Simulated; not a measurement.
In2Au:

```xyz
3
Lattice="0.0000 3.2510 3.2510 3.2510 0.0000 3.2510 3.2510 3.2510 0.0000" Properties=species:S:1:pos:R:3 pbc="T T T"
Au    0.0000    0.0000    0.0000
In    4.8765    4.8765    4.8765
In    1.6255    1.6255    1.6255
```

| Item | Value |
| --- | --- |
| Program | unnamed code |
| Task | relaxation of cell and atoms |
| Functional | BLYP |
| Dispersion | D4 |
| Potentials or basis | built-in PAW |
| Cutoff | 420 eV (not typed: the program's choice for these potentials) |
| k mesh | 7 × 7 × 7 |
| Occupations | fermi-dirac, width 0.05 eV |
| Spin | no spin polarisation |

At the start: volume 22.91 Å³/atom.

Q: How do energy, volume and symmetry change on relaxing?

A: It ends after 6 steps and the volume is 25.10 Å³/atom (+9.6 %); space group Fm-3m (No. 225, to 0.05 Å).

The path:
```tsv
step	energy change (eV)	largest force (eV/Å)	volume (Å³)
1	0.0000	0.0000	68.72
2	-0.0860	0.0000	79.27
3	-0.1166	0.0000	76.10
4	-0.1182	0.0000	75.18
5	-0.1182	0.0000	75.30
6	-0.1196	0.0000	75.30
```

Final structure:
```xyz
3
Lattice="0.0000 3.3517 3.3517 3.3517 0.0000 3.3517 3.3517 3.3517 0.0000" Properties=species:S:1:pos:R:3 pbc="T T T"
Au    0.0000    0.0000    0.0000
In    5.0275    5.0275    5.0275
In    1.6758    1.6758    1.6758
```

Caveat: the plane-wave basis is chosen anew once the cell has moved, so the energies of steps on either side of that aren't comparable; the PAW data sets come from PBE, with cores solved anew for the run's functional, which leaves a small shift of forces and pressure.

Cost: the BLYP+D4 cell relaxation behind this (3 atoms in its input) took 4.1 s of wall time on 2 threads of Intel Xeon Platinum 8488C (Sapphire Rapids), with a peak memory of 0.45 GiB. Launch command: `dft run input.yaml --threads 2 --pin off --max-ram 5632MiB --backend cpu --events-out ev --progress --plain --runs-dir out`. The host was shared with other jobs. The program was a development build.
